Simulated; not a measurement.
Crystal: SnS.

```
CELL_PARAMETERS angstrom
0.00000 2.90000 2.90000
2.90000 0.00000 2.90000
2.90000 2.90000 0.00000
ATOMIC_POSITIONS crystal
Sn 0.50000 0.50000 0.50000
S 0.00000 0.00000 0.00000
```

Measurements of this composition are mostly on another form, of space group No. 62.

Base run:

| Property | Result |
| --- | --- |
| Program | unnamed code |
| Functional | BLYP |
| Potentials or basis | all-electron LAPW, scalar-relativistic |
| Cutoff | 182 eV (chosen from the basis error) |
| Basis error allowed | 0.001 eV/atom |
| k mesh | 8 × 8 × 8 |
| Occupations | fermi-dirac, width 0.05 eV |
| Spin | no spin polarisation |

Its results: pressure 5.6 GPa.

Problem. The run is repeated on the same cell with these changes: functional from BLYP to PBEsol. What comes out?

Solution. Pressure -1.8 GPa.

PBEsol binds more tightly than BLYP, so the same cell stands under less pressure.

Wall-clock times with 2 atoms in the input: PBEsol band structure, 9.3 s; BLYP band structure, 9.4 s. They ran on one thread of Arm Neoverse V1. The times give a sense of scale, and aren't a controlled comparison. The hosts were shared, and the program was a development build.
